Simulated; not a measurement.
# InTe: band structure with PBEsol

The system is InTe.

```
Te In
1.0
     0.00000    3.08000    3.08000
     3.08000    0.00000    3.08000
     3.08000    3.08000    0.00000
Te In
1 1
Cartesian
  3.0800 3.0800 3.0800
  0.0000 0.0000 0.0000
```

- Program: an electronic-structure code
- Task: band structure
- Functional: PBEsol
- Potentials or basis: all-electron LAPW, relativistic spinors
- Cutoff: 199 eV (chosen from the basis error)
- Basis error allowed: 0.001 eV/atom
- k mesh: 6 × 6 × 6
- Occupations: fermi-dirac, width 0.05 eV
- Spin: spin-orbit coupling, no magnetisation

| Item | Value |
| --- | --- |
| Pressure | 0.1 GPa |
| Band gap along the path | none (metal or under the smearing width) |

Levels at the corners of the path, in eV from the Fermi level:
| point | band 44 | band 45 | band 46 | band 47 | band 48 | band 49 |
| --- | --- | --- | --- | --- | --- | --- |
| Γ | -1.16 | -1.16 | -1.16 | 4.96 | 4.96 | 5.70 |
| X | -3.35 | -2.88 | -2.88 | 2.87 | 2.87 | 6.67 |
| W | -4.18 | 0.50 | 0.50 | 2.72 | 2.72 | 5.34 |
| K | -2.60 | -1.26 | -1.26 | 4.12 | 4.12 | 4.91 |
| Γ | -1.16 | -1.16 | -1.16 | 4.96 | 4.96 | 5.70 |
| L | -0.92 | 1.21 | 1.21 | 1.99 | 1.99 | 2.24 |
| U | -2.60 | -1.26 | -1.26 | 4.12 | 4.12 | 4.91 |
| W | -4.18 | 0.50 | 0.50 | 2.72 | 2.72 | 5.34 |

Run time: 97 s on 1 thread of Arm Neoverse V1, on a shared host, peak memory 0.45 GiB.

Caveat: the k mesh is thin for a metal, which can move the energy by tens of meV per atom.
